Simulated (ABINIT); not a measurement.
The system is LiAu.

```
CELL_PARAMETERS angstrom
3.08395 0.00000 0.00000
0.00000 3.08395 0.00000
0.00000 0.00000 3.08395
ATOMIC_POSITIONS crystal
Au 0.50000 0.50000 0.50000
Li 0.00000 0.00000 0.00000
```

The cell comes from a database or a generator and needn't be the stable form of this composition.

```yaml
Program: ABINIT 10.8.3 (patched build)
Task: single point
Functional: PBE
Potentials_or_basis: JTH PAW PBE v2.0
Cutoff: 544 eV
k_mesh: 9 × 9 × 9
Occupations: fermi-dirac, width 0.05 eV
Spin: no spin polarisation
```

On this cell: pressure 2.4 GPa; largest force zero by symmetry; band gap on the k mesh none (metal or under the smearing width).

The same run follows on a disturbed copy (atoms moved at random, drawn with an rms of 0.05 Å):

```
Au Li
1.0
     3.08395    0.00000    0.00000
     0.00000    3.08395    0.00000
     0.00000    0.00000    3.08395
Au Li
1 1
Direct
  0.47845 0.51814 0.48006
  0.99191 0.00818 0.99706
```

**Question.** What does the disturbed cell give?

**Answer.** The energy (extrapolated to zero smearing) moves by +3.9 meV/atom; pressure 2.6 GPa; largest force 0.218 eV/Å; band gap on the k mesh none (metal or under the smearing width).

Forces on the atoms (eV/Å):
```
Au   0.123 -0.091  0.155
Li  -0.123  0.091 -0.155
```

Stress tensor (GPa, compression positive):
```
 2.56 -0.06  0.10
-0.06  2.59 -0.08
 0.10 -0.08  2.53
```

Of two timed runs behind this (PBE single point; inputs of 2 atoms), the shorter needed 21 s of wall time and the longer 2.6 min, on one thread of Arm Neoverse V1. Launch command: `abinit run.abi > log 2>&1`. The hosts were shared with other jobs, which can slow a run.
